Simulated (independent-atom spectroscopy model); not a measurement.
Calculated with the Sherman equation for a thick sample under monochromatic light: primary fluorescence only, ideal detector. Only a fixed set of main lines is modelled (Kα, Kβ; from Sc Lℓ, Lη, Lα, Lβ1-4,6,15, Lγ1-3; from Gd Mα and Mβ, which are rough), and Siegbahn partners within 80 eV are merged at their weighted mean. Lines under 1 keV or 0.3 % are left out. Conditions: 12 keV photons, incidence 90°, take-off 30° from the surface.

Task: Every element of the compound shows at least one peak. Which elements are present, and in what ratio?

| energy (keV) | relative intensity |
| --- | --- |
| 1.694 | 0.30 |
| 2.307 | 0.94 |
| 6.400 | 100.0 |
| 7.058 | 16.8 |

Result: RbFeS₂. Assignments: 1.694 Rb Lα1,2, 2.307 S Kα1,2, 6.400 Fe Kα1,2, 7.058 Fe Kβ1,3. In a thick sample the intensity ratios also depend on absorption in the matrix, so the composition follows only by matching a full calculation.
